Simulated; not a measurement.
## E(M) for MnNi3 (Pm-3m)

Geometry: a structure as deposited in COD; nothing is relaxed.

The runs share PBE, 8×8×8 k mesh, Fermi–Dirac smearing of 0.03 eV. PAW means the program on its default frozen-core files; LAPW is all-electron LAPW. Site moments are integrated in spheres about the atoms, whose radii differ between the methods.

The first input and its command:

```yaml
crystal:
  lattice:
    - [3.593, 0.0, 0.0]
    - [0.0, 3.593, 0.0]
    - [0.0, 0.0, 3.593]
  atoms:
    - { symbol: Mn, position: [0.0, 0.0, 0.0], spin: 4.0 }
    - { symbol: Ni, position: [0.0, 0.5, 0.5], spin: 1.5 }
    - { symbol: Ni, position: [0.5, 0.0, 0.5], spin: 1.5 }
    - { symbol: Ni, position: [0.5, 0.5, 0.0], spin: 1.5 }
magnetization:
  spin_polarized: true
kpoints:
  mp_grid: { grid: [8, 8, 8] }
scf:
  occupations: { method: fermi_dirac, width: 0.03 }
  lower_state_search: "off"
hamiltonian:
  xc: pbe
  pseudopotentials: { kind: paw }
output:
  forces: true
  stress: true
  eigenvalues: true
  populations: true
  dos: { projected: true, de: 0.1, e_range: [-8, 5] }
  write_density: true
  write_potential: true
  elf: true
  volumetric_format: npy
```

Command: `dft run input.yaml --threads 2 --pin off --max-ram 6144MiB --backend cpu --events-out ev --progress --plain --runs-dir out`

The input for «total moment held at 5.54 μB» by PAW differs from it in these lines, output keys apart:

```diff
-    - { symbol: Mn, position: [0.0, 0.0, 0.0], spin: 4.0 }
-    - { symbol: Ni, position: [0.0, 0.5, 0.5], spin: 1.5 }
-    - { symbol: Ni, position: [0.5, 0.0, 0.5], spin: 1.5 }
-    - { symbol: Ni, position: [0.5, 0.5, 0.0], spin: 1.5 }
+    - { symbol: Mn, position: [0.0, 0.0, 0.0], spin: 3.612 }
+    - { symbol: Ni, position: [0.0, 0.5, 0.5], spin: 0.643 }
+    - { symbol: Ni, position: [0.5, 0.0, 0.5], spin: 0.643 }
+    - { symbol: Ni, position: [0.5, 0.5, 0.0], spin: 0.642 }
+  initial_magnetization: 5.54
+  spin_locking: { lock_magnetization: hard }
```

The input for «total moment held at 5.54 μB» by LAPW differs from it in these lines, output keys apart:

```diff
-    - { symbol: Mn, position: [0.0, 0.0, 0.0], spin: 4.0 }
-    - { symbol: Ni, position: [0.0, 0.5, 0.5], spin: 1.5 }
-    - { symbol: Ni, position: [0.5, 0.0, 0.5], spin: 1.5 }
-    - { symbol: Ni, position: [0.5, 0.5, 0.0], spin: 1.5 }
+    - { symbol: Mn, position: [0.0, 0.0, 0.0], spin: 3.612 }
+    - { symbol: Ni, position: [0.0, 0.5, 0.5], spin: 0.643 }
+    - { symbol: Ni, position: [0.5, 0.0, 0.5], spin: 0.643 }
+    - { symbol: Ni, position: [0.5, 0.5, 0.0], spin: 0.642 }
+  initial_magnetization: 5.54
+  spin_locking: { lock_magnetization: hard }
-  pseudopotentials: { kind: paw }
+  pseudopotentials: { kind: all_electron, lapw: { basis_error: 0.001 } }
```

The total moment M of the cell is held by giving each spin its own Fermi level. Half their difference over μB is the field that would hold M, so μB·B = dF/dM. Energies count from each method's free run. The held moment starts on the atoms that carry the free run's moments.

The free PAW run: Site moments (μB): Mn1 3.26, Ni2 0.60, Ni3 0.60, Ni4 0.60. Cell moment 5.04 μB.

```json
{"M (μB/cell)": "0.00", "ΔF PAW (meV/cell)": "?", "ΔF LAPW (meV/cell)": "–", "B, PAW (T)": "–", "largest site moment, PAW (μB)": "0.00", "pressure, PAW (GPa)": "-13.5"}
{"M (μB/cell)": "1.66", "ΔF PAW (meV/cell)": "+683.9", "ΔF LAPW (meV/cell)": "–", "B, PAW (T)": "-5432", "largest site moment, PAW (μB)": "2.14", "pressure, PAW (GPa)": "?"}
{"M (μB/cell)": "3.37", "ΔF PAW (meV/cell)": "+146.2", "ΔF LAPW (meV/cell)": "–", "B, PAW (T)": "-1628", "largest site moment, PAW (μB)": "3.03", "pressure, PAW (GPa)": "-6.0"}
{"M (μB/cell)": "4.53", "ΔF PAW (meV/cell)": "+23.5", "ΔF LAPW (meV/cell)": "+23.7", "B, PAW (T)": "-1425", "largest site moment, PAW (μB)": "3.11", "pressure, PAW (GPa)": "-5.0"}
{"M (μB/cell)": "5.54", "ΔF PAW (meV/cell)": "+37.9", "ΔF LAPW (meV/cell)": "+37.2", "B, PAW (T)": "+2683", "largest site moment, PAW (μB)": "3.36", "pressure, PAW (GPa)": "-1.9"}
{"M (μB/cell)": "6.30", "ΔF PAW (meV/cell)": "+253.8", "ΔF LAPW (meV/cell)": "+251.8", "B, PAW (T)": "+7494", "largest site moment, PAW (μB)": "3.47", "pressure, PAW (GPa)": "1.0"}
{"M (μB/cell)": "7.56", "ΔF PAW (meV/cell)": "+1187.1", "ΔF LAPW (meV/cell)": "–", "B, PAW (T)": "+18672", "largest site moment, PAW (μB)": "3.73", "pressure, PAW (GPa)": "8.0"}
```

Task: Fill in "pressure, PAW (GPa)" for the row "1.66".

Result: -9.1.

Task: Fill in "ΔF PAW (meV/cell)" for the row "0.00".

Result: +1145.0.

Against an unpolarised PAW run, spin polarisation gains 286.2 meV per atom; the pressure goes from -13.5 to -3.5 GPa, the usual magnetovolume effect: the magnetic state wants the larger volume.

Task: Check μB·B = dF/dM between M = 5.54 and 6.30 μB with the PAW numbers.

Result: ΔF/ΔM = +216.0 meV / 0.76 = +284.2 meV per μB, which is +4910 T with μB = 0.05788 meV/T. The mean of the two holding fields is +5089 T. The slope equals the mean of B over the step, so the two agree where B(M) is nearly straight between its ends, and here they lie within a tenth of each other.

Separate runs put a uniform field on the spins (g = 2):

```json
{"field (T)": "200", "M PAW (μB/cell)": "5.079", "M LAPW (μB/cell)": "5.081"}
{"field (T)": "1000", "M PAW (μB/cell)": "5.222", "M LAPW (μB/cell)": "5.227"}
{"field (T)": "3000", "M PAW (μB/cell)": "5.610", "M LAPW (μB/cell)": "5.619"}
```

The rows needn't lie on one branch: at M = 0 the run is unmagnetised, so slopes across such rows needn't follow B.

The runs typed with the search for lower states off end where their start leads. These are results for the start and cell typed. The real compound can order otherwise, in a larger cell, or not at all, since semilocal functionals at zero temperature often overstate magnetism.

Timing: 19 timed runs behind this (inputs of 4 atoms) needed 1.7 to 52 s of wall time each (median 8.3 s), on 2 threads of Intel Xeon Platinum 8488C (Sapphire Rapids). The hosts were shared, so the times are rough. The program was a development build.
